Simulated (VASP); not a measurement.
# VO2 (P-1) in VASP: single point with PBE+D3(BJ)

Aim: the single point of VO2 with PBE+D3(BJ).

Everything below comes from runs of VASP 6.6.1. Logs are shortened: lines on timing, memory, paths and dates and some standing lists are left out, and cuts for length are marked.

## Step 1: The structure

The typed cell holds 12 atoms: a = 2.831 Å, b = 7.223 Å, c = 7.222 Å, α = 87.82°, β = 78.70°, γ = 78.70°.

The cell comes from a database or a generator and needn't be the stable form of this composition.

## Step 2: Single point, PBE+D3(BJ), collinear spin, typed start

INCAR reads:

```
PREC = Accurate
ENCUT = 520
EDIFF = 1E-6
ISMEAR = -1
SIGMA = 0.05
LREAL = False
LASPH = True
NELM = 150
ALGO = Normal
ISIF = 2
LWAVE = False
LCHARG = False
ISPIN = 2
MAGMOM = 2 2 2 2 0 0 0 0 0 0 0 0
LORBIT = 11
LMAXMIX = 4
GGA = PE
IVDW = 12
NBANDS = 66
```

KPOINTS reads:

```
Automatic mesh
0
Gamma
  9 4 4
```

POSCAR reads:

```
VO2
1.0
    2.8305147371      0.0638630316      0.0349772705
    1.2546876195      7.1131525899      0.0156812744
    1.3274442496      0.0287409095      7.0993924375
V O
4 8
Direct
    0.3630775558      0.8160510772      0.4578499363
    0.8209288931      0.5422946730      0.8160927287
    0.1790711069      0.4577053270      0.1839072713
    0.6369224442      0.1839489228      0.5421500637
    0.1995811548      0.6444391560      0.9565387961
    0.8440458287      0.9563295331      0.3555867610
    0.8004188452      0.3555608440      0.0434612039
    0.1559541713      0.0436704669      0.6444132390
    0.1616698377      0.2938938567      0.3828478340
    0.5445332045      0.6169434983      0.2940700177
    0.4554667955      0.3830565017      0.7059299823
    0.8383301623      0.7061061433      0.6171521660
```

Potentials or basis: VASP PAW PBE potentials, release 64 (V_sv, O).

The run is started by

```sh
> cat potpaw_PBE.64/V_sv/POTCAR potpaw_PBE.64/O/POTCAR > POTCAR
> mpirun -np 1 vasp_std > vasp.out
```

OUTCAR:

```text
PREC = Accurate
   ENCUT = 520
   EDIFF = 1E-6
   ISMEAR = -1
   LREAL = False
   LASPH = True
   NELM = 150
   ISIF = 2
   ISPIN = 2
   LORBIT = 11
   GGA = PE
   IVDW = 12
 IVDW          = 12

 ion  position               nearest neighbor table
   1  0.363  0.816  0.458-  10 1.83   6 1.88   6 1.88  12 1.97  12 1.97   8 2.08
   2  0.821  0.542  0.816-  12 1.83   5 1.88   5 1.88  11 1.97  11 1.97   7 2.08
   3  0.179  0.458  0.184-   9 1.83   7 1.88   7 1.88  10 1.97  10 1.97   5 2.08
   4  0.637  0.184  0.542-  11 1.83   8 1.88   8 1.88   9 1.97   9 1.97   6 2.08
   5  0.200  0.644  0.957-   2 1.88   2 1.88   3 2.08
   6  0.844  0.956  0.356-   1 1.88   1 1.88   4 2.08
   7  0.800  0.356  0.043-   3 1.88   3 1.88   2 2.08
   8  0.156  0.044  0.644-   4 1.88   4 1.88   1 2.08
   9  0.162  0.294  0.383-   3 1.83   4 1.97   4 1.97
  10  0.545  0.617  0.294-   1 1.83   3 1.97   3 1.97
  11  0.455  0.383  0.706-   4 1.83   2 1.97   2 1.97
  12  0.838  0.706  0.617-   2 1.83   1 1.97   1 1.97

  LATTYP: Found a base centered monoclinic cell.
 ALAT       =    31.6795820818
 B/A-ratio  =     0.0893777934
 C/A-ratio  =     0.3162491195
 COS(beta)  =    -0.9487209080

  Lattice vectors:

 A1 = (  -1.4002008797,   7.0556707709, -14.1831036006)
 A2 = (   1.4303138574,   7.1195338025, -14.1481263301)
 A3 = (   0.0727566301,  -7.0844116804,   7.0837111631)

Analysis of symmetry for initial positions (statically):
=====================================================================
 Subroutine PRICEL returns:
 Original cell was already a primitive cell.

 Routine SETGRP: Setting up the symmetry group for a
 base centered monoclinic supercell.

 Subroutine GETGRP returns: Found  2 space group operations
 (whereof  2 operations were pure point group operations)
 out of a pool of  4 trial point group operations.

The static configuration has the point symmetry S_2 .

Analysis of symmetry for dynamics (positions and initial velocities):
=====================================================================
 Subroutine PRICEL returns:
 Original cell was already a primitive cell.

 Routine SETGRP: Setting up the symmetry group for a
 base centered monoclinic supercell.

 Subroutine GETGRP returns: Found  2 space group operations
 (whereof  2 operations were pure point group operations)
 out of a pool of  4 trial point group operations.

The dynamic configuration has the point symmetry S_2 .

Analysis of structural, dynamic, and magnetic symmetry:
=====================================================================
 Subroutine PRICEL returns:
 Original cell was already a primitive cell.

 Routine SETGRP: Setting up the symmetry group for a
 base centered monoclinic supercell.

 Subroutine GETGRP returns: Found  2 space group operations
 (whereof  2 operations were pure point group operations)
 out of a pool of  4 trial point group operations.

The overall configuration has the point symmetry S_2 .

 Subroutine INISYM returns: Found  2 space group operations
 (whereof  2 operations are pure point group operations),
 and found     1 'primitive' translations

----------------------------------------------------------------------------------------

                                     Primitive cell

  volume of cell :     142.0405

  direct lattice vectors                    reciprocal lattice vectors
     2.830514737  0.063863032  0.034977270     0.355522558 -0.062564566 -0.066222316
     1.254687620  7.113152590  0.015681274    -0.003184890  0.141146370  0.000024099
     1.327444250  0.028740910  7.099392437    -0.001744553 -0.000003524  0.141183335

  length of vectors
     2.831451143  7.222979073  7.222486224     0.367009549  0.141182300  0.141194113

  position of ions in fractional coordinates (direct lattice)
     0.363077556  0.816051077  0.457849936
     0.820928893  0.542294673  0.816092729
     0.179071107  0.457705327  0.183907271
     0.636922444  0.183948923  0.542150064
     0.199581155  0.644439156  0.956538796
     0.844045829  0.956329533  0.355586761
     0.800418845  0.355560844  0.043461204
     0.155954171  0.043670467  0.644413239
     0.161669838  0.293893857  0.382847834
[... 109 lines left out ...]
   EDIFF  = 0.1E-05   stopping-criterion for ELM
   LREAL  =      F    real-space projection
   EDIFFG = 0.1E-04   stopping-criterion for IOM
   NSW    =      0    number of steps for IOM
   IBRION =     -1    ionic relax: 0-MD 1-quasi-New 2-CG
   NFREE  =      0    steps in history (QN), initial steepest desc. (CG)
   ISIF   =      2    stress and relaxation
   ISYM   =      2    0-nonsym 1-usesym 2-fastsym
   POTIM  = 0.5000    time-step for ionic-motion
   TEBEG  =    0.0;   TEEND  =   0.0 temperature during run
   PSTRESS=    0.0 pullay stress
   NELECT =     100.0000    total number of electrons
   NUPDOWN=      -1.0000    fix difference up-down
   EMIN   =  10.00;   EMAX   =-10.00  energy-range for DOS
   EFERMI =   0.00;   METHOD = LEGACY
   ISMEAR =    -1;   SIGMA  =   0.05  broadening in eV -4-tet -1-fermi 0-gaus
   EFERMI_NEDOS =   21; number of points for ismear=-14 and -15
   IALGO  =     38    algorithm
   IMIX   =      4    mixing-type and parameters
     AMIX     =   0.40;   BMIX     =  1.00
     AMIX_MAG =   1.60;   BMIX_MAG =  1.00
  volume/ion in A,a.u.               =      11.84        79.88
  Fermi-wavevector in a.u.,A,eV,Ry     =   1.456367  2.752134 28.858011  2.121004
  Thomas-Fermi vector in A             =   2.573293
   LORBIT       =     11    0 simple, 1 ext, 2 COOP (PROOUT), +10 PAW based schemes
   GGA     = PE    functional components
   LHFCALC =     F    Hartree Fock is set to
   AEXX    =    0.0000 exact exchange contribution
   IVDW    =    12    specifies the selected vdW correction
   LEPSILON=     F    determine dielectric tensor
   LRPA    =     F    only Hartree local field effects (RPA)
 spin polarized calculation
  energy-cutoff  :      520.00
  volume of cell :      142.04
 maximum number of plane-waves:      3885
 NGX is ok and might be reduce to    24
   NGX = 11   NGY = 27   NGZ = 27

 number of electron      99.9999998 magnetization       4.4205754

 number of electron     100.0000000 magnetization       3.9998944

 Free energy of the ion-electron system (eV)
  ---------------------------------------------------
  ext. energy  EPLUGINS =         0.00000000
  ---------------------------------------------------
  free energy    TOTEN  =      -103.46340383 eV

  energy without entropy =     -103.42924896  energy(sigma->0) =     -103.44632639

 E-fermi :   4.2581     XC(G=0): -10.2897

 val. band max:        4.2450615423   @ k =  -0.0000   0.0000  -0.2500
 cond. band min:       4.2676081202   @ k =  -0.1111   0.2500   0.2500
 fundamental gap:      0.0225465779
 Fermi energy:         4.2580840832

 spin component 1

 k-point     1 :       0.0000    0.0000    0.0000
  band No.  band energies     occupation
      1     -61.8188      1.00000
      2     -61.8134      1.00000
      3     -61.8003      1.00000
      4     -61.8003      1.00000
      5     -35.7778      1.00000
      6     -35.7331      1.00000
[... 1549 lines left out ...]
     61       6.7878      0.00000
     62       7.2925      0.00000

 [... further k-points ...]

 spin component 2

 k-point     1 :       0.0000    0.0000    0.0000
  band No.  band energies     occupation
      1     -60.7365      1.00000
      2     -60.7306      1.00000
      3     -60.7171      1.00000
      4     -60.7170      1.00000
      5     -34.7297      1.00000
      6     -34.6728      1.00000
[... 1549 lines left out ...]
     61       7.3352      0.00000
     62       7.7950      0.00000

 [... further k-points ...]

 [bands above 62 left out]

------------------------ aborting loop because EDIFF is reached ----------------------------------------

 Edisp (eV)   -2.37462

 E8    (eV) :    -0.9169

  FORCE on cell =-STRESS in cart. coord.  units (eV):
  Direction    XX          YY          ZZ          XY          YZ          ZX
  --------------------------------------------------------------------------------------
  -------------------------------------------------------------------------------------
  Total       1.01998     0.69147     0.68914     0.01398    -0.00049     0.00802
  in kB      11.50505     7.79956     7.77326     0.15773    -0.00548     0.09042
  external pressure =        9.03 kB  Pullay stress =        0.00 kB

 VOLUME and BASIS-vectors are now :
 -----------------------------------------------------------------------------
  energy-cutoff  :      520.00
  volume of cell :      142.04
      direct lattice vectors                 reciprocal lattice vectors
     2.830514737  0.063863032  0.034977270     0.355522558 -0.062564566 -0.066222316
     1.254687620  7.113152590  0.015681274    -0.003184890  0.141146370  0.000024099
     1.327444250  0.028740910  7.099392437    -0.001744553 -0.000003524  0.141183335

 POSITION                                       TOTAL-FORCE (eV/Angst)
 -----------------------------------------------------------------------------------
      2.65936      5.84104      3.27595        -0.001245     -0.004360      0.052040
      4.08738      3.93331      5.83098        -0.000329     -0.053145     -0.004491
      1.32527      3.27245      1.31907         0.000329      0.053145      0.004491
      2.75329      1.36471      3.87410         0.001245      0.004360     -0.052040
      2.64324      4.62423      6.80793        -0.002330      0.070202      0.065124
      4.06100      6.86664      2.56897        -0.000588      0.065174     -0.070113
      2.76941      2.58152      0.34212         0.002330     -0.070202     -0.065124
      1.35165      0.33912      4.58108         0.000588     -0.065174      0.070113
      1.33456      2.11184      2.72825        -0.000657     -0.019513      0.023940
      2.70574      4.43164      2.11644         0.000604     -0.023661     -0.019423
      2.70690      2.77412      5.03361        -0.000604      0.023661      0.019423
      4.07808      5.09392      4.42180         0.000657      0.019513     -0.023940
 -----------------------------------------------------------------------------------
    total drift:                                0.000000     -0.000000      0.000000

  FREE ENERGIE OF THE ION-ELECTRON SYSTEM (eV)
  ---------------------------------------------------
  free  energy   TOTEN  =      -105.8380224226 eV

  energy  without entropy=     -105.8038675577  energy(sigma->0) =     -105.82094499

 total charge

# of ion       s       p       d       tot
------------------------------------------
    1        2.290   6.338   2.977  11.604
    2        2.290   6.338   2.977  11.604
    3        2.290   6.338   2.977  11.604
    4        2.290   6.338   2.977  11.604
    5        1.582   3.445   0.000   5.027
    6        1.582   3.445   0.000   5.027
    7        1.582   3.445   0.000   5.027
    8        1.582   3.445   0.000   5.027
    9        1.573   3.481   0.000   5.054
   10        1.573   3.481   0.000   5.054
   11        1.573   3.481   0.000   5.054
   12        1.573   3.481   0.000   5.054
--------------------------------------------------
tot         21.780  53.052  11.909  86.742

 magnetization (x)

# of ion       s       p       d       tot
------------------------------------------
    1        0.013   0.010   1.006   1.029
    2        0.013   0.010   1.005   1.028
    3        0.013   0.010   1.005   1.028
    4        0.013   0.010   1.006   1.029
    5       -0.000  -0.018   0.000  -0.019
    6       -0.000  -0.018   0.000  -0.019
    7       -0.000  -0.018   0.000  -0.019
    8       -0.000  -0.018   0.000  -0.019
    9       -0.002  -0.066   0.000  -0.068
   10       -0.002  -0.066   0.000  -0.068
   11       -0.002  -0.066   0.000  -0.068
   12       -0.002  -0.066   0.000  -0.068
--------------------------------------------------
tot          0.042  -0.298   4.022   3.766
```

Wall time 17 min (1 thread of Intel Xeon 6975P-C (Granite Rapids), shared host); peak memory 0.92 GiB.

Results:

| Item | Value |
| --- | --- |
| Free energy | -105.8380 eV |
| Pressure | 0.9 GPa |
| Largest force | 0.096 eV/Å |
| Band gap on the k mesh | none (metal or under the smearing width) |
| Net moment | 4.00 μB per cell |
| Site moments | V +1.03; O -0.02, -0.07 μB |
| Valence electrons inside the program's atomic spheres | V 11.60; O 5.03, 5.05 |
| Dispersion energy per atom | -0.198 eV |

Forces on the atoms (eV/Å):
```
V   -0.001 -0.004  0.052
V    0.000 -0.053 -0.004
V    0.000  0.053  0.004
V    0.001  0.004 -0.052
O   -0.002  0.070  0.065
O   -0.001  0.065 -0.070
O    0.002 -0.070 -0.065
O    0.001 -0.065  0.070
O   -0.001 -0.020  0.024
O    0.001 -0.024 -0.019
O   -0.001  0.024  0.019
O    0.001  0.020 -0.024
```

Levels at points of the mesh, in eV from the Fermi level:
Spin up:
```tsv
k point	band 49	band 50	band 51	band 52	band 53	band 54	band 55	band 56
(0.00, 0.00, 0.00)	-0.39	-0.20	-0.18	-0.18	-0.06	0.08	0.08	0.46
(0.00, 0.50, 0.00)	-0.43	-0.30	-0.30	-0.14	-0.09	-0.07	0.33	0.40
(0.00, 0.00, 0.50)	-0.43	-0.30	-0.30	-0.14	-0.09	-0.07	0.33	0.40
(0.00, 0.50, 0.50)	-0.52	-0.18	-0.18	-0.18	-0.05	0.13	0.17	0.17
```
Spin down:
```
           k point  band 44  band 45  band 46  band 47  band 48  band 49  band 50  band 51  band 52  band 53
(0.00, 0.00, 0.00)    -2.94    -2.71    -2.50    -2.50    -2.40     0.69     0.76     0.76     0.84     1.29
(0.00, 0.50, 0.00)    -2.91    -2.82    -2.79    -2.34    -2.30     0.64     0.71     0.82     0.89     1.06
(0.00, 0.00, 0.50)    -2.91    -2.82    -2.79    -2.34    -2.30     0.64     0.71     0.82     0.89     1.06
(0.00, 0.50, 0.50)    -3.03    -2.81    -2.81    -2.63    -2.48     0.77     0.81     0.82     0.82     0.86
```

Caveat: semilocal functionals often make such compounds metallic where correlation or magnetic order opens a gap, which also shifts bond lengths; pairwise dispersion overbinds metals, which lowers pressure and volume.
